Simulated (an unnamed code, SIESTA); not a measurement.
# Mo2C: 3 runs at one level of theory

```
Mo C
1.0
     3.05605    0.00000    0.00000
    -1.52802    2.64662    0.00000
     0.00000    0.00000    4.63896
Mo C
2 1
Direct
  0.66667 0.33333 0.75023
  0.33333 0.66667 0.24977
  0.00000 0.00000 0.50000
```

The cell comes from a database or a generator and needn't be the stable form of this composition.

Alike in all runs: task band structure; functional PBEsol; k mesh 10 × 10 × 6; occupations fermi-dirac, width 0.05 eV; no spin polarisation; no spin-orbit coupling. Pressure is positive in compression and, in plane waves, holds the error of the finite cutoff, which the unnamed code's Pulay term estimates and takes out.

```
                                                                                      program and potentials  plane-wave cutoff (eV)         notes  pressure (GPa)  largest force (eV/Å)
                                                             unnamed, all-electron LAPW, scalar-relativistic                       -             -           -5.85                 0.124
SIESTA, files PseudoDojo sr-pbesol-0.4.1-standard, DZP (energy shift 0.003 Ry; two zetas on semicore shells)                       -  atomic basis           -1.91                 0.347
                                                                  unnamed, PAW datasets made for the crystal                     360             -           -5.85                 0.124
```

Force on atom 1 (Mo), eV/Å:

```json
{"program and potentials": "unnamed code, all-electron LAPW, scalar-relativistic", "x": "0.000", "y": "0.000", "z": "-0.124"}
{"program and potentials": "SIESTA, files PseudoDojo sr-pbesol-0.4.1-standard, DZP (energy shift 0.003 Ry; two zetas on semicore shells)", "x": "0.000", "y": "0.000", "z": "0.347"}
{"program and potentials": "unnamed code, PAW datasets made for the crystal", "x": "0.000", "y": "0.000", "z": "-0.124"}
```

The pressure spans -5.85 (unnamed code, all-electron LAPW, scalar-relativistic) to -1.91 GPa (SIESTA, files PseudoDojo sr-pbesol-0.4.1-standard, DZP (energy shift 0.003 Ry; two zetas on semicore shells)), with all-electron results at -5.85. Rows in atomic bases carry the error of their basis and grid, which can be large.

Differences between rows come from potentials, basis sets and numerical settings, since the functional is the same but for its coding. Runs on potential files found faulty are left out.

All three runs put the cell under tension, so at this functional it would tend to contract. That is probably because the lattice was relaxed with a functional that gives longer bonds, such as PBE; PBEsol usually shortens them in transition-metal carbides.

The force magnitudes hide a qualitative disagreement. Carbon fills only every second interlayer region of the Mo stacking, and symmetry leaves the Mo height as the only free internal coordinate. In the LAPW and PAW runs, the force of -0.124 eV/Å pulls Mo towards the carbon plane, which would strengthen Mo d–C p overlap and widen the empty gap between the slabs. SIESTA's 0.347 eV/Å pushes Mo the other way, possibly because its confined orbitals describe the filled and empty interlayer regions unequally.

The agreement of PAW with LAPW supports the inward direction for this fixed cell. It doesn't settle the equilibrium Mo–C distance, because contraction of the lattice would itself change the force on Mo.

Wall-clock times with 3 atoms in the input: PBEsol band structure in the unnamed code (2 runs), 31 to 50 s each on 2 threads of AMD EPYC 7571. The hosts were shared with other jobs. The unnamed code was a development build.
